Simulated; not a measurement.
The system is Ba.

```
Ba
1.0
    -2.50650    2.50650    2.50650
     2.50650   -2.50650    2.50650
     2.50650    2.50650   -2.50650
Ba
1
Direct
  0.00000 0.00000 0.00000
```

| Item | Value |
| --- | --- |
| Program | unnamed code |
| Task | relaxation of cell and atoms |
| Functional | PBEsol |
| Dispersion | D3(BJ)-ATM |
| Potentials or basis | built-in PAW |
| Cutoff | 420 eV (not typed: the program's choice for these potentials) |
| k mesh | 8 × 8 × 8 |
| Occupations | fermi-dirac, width 0.05 eV |
| Spin | no spin polarisation |

At the start: volume 62.99 Å³/atom.

Problem. How do energy, volume and symmetry change on relaxing?

Solution. It ends after 5 steps and the volume is 53.36 Å³/atom (-15.3 %); space group Im-3m (No. 229, to 0.05 Å).

The path:
```
step  energy change (eV)  largest force (eV/Å)  volume (Å³)
   1              0.0000                0.0000        62.99
   2             -0.0186                0.0000        60.58
   3             -0.0450                0.0000        52.03
   4             -0.0459                0.0000        53.36
   5             -0.0458                0.0000        53.36
```

Final structure:
```
CELL_PARAMETERS angstrom
-2.37170 2.37170 2.37170
2.37170 -2.37170 2.37170
2.37170 2.37170 -2.37170
ATOMIC_POSITIONS crystal
Ba 0.00000 0.00000 0.00000
```

Caveat: the volume moved by over 15 %; the plane-wave basis is chosen anew once the cell has moved, so the energies of steps on either side of that aren't comparable; pairwise dispersion overbinds metals, which lowers pressure and volume; the PAW data sets come from PBE, with cores solved anew for the run's functional, which leaves a small shift of forces and pressure.

Timing: the run behind this took 3.5 s (wall time) on 2 threads of Arm Neoverse V1, with a peak memory of 0.31 GiB. The command was `dft run input.yaml --threads 2 --pin off --max-ram 5632MiB --backend cpu --events-out ev --progress --plain --runs-dir out`. The host was shared, so the time is rough. The program was a development build.
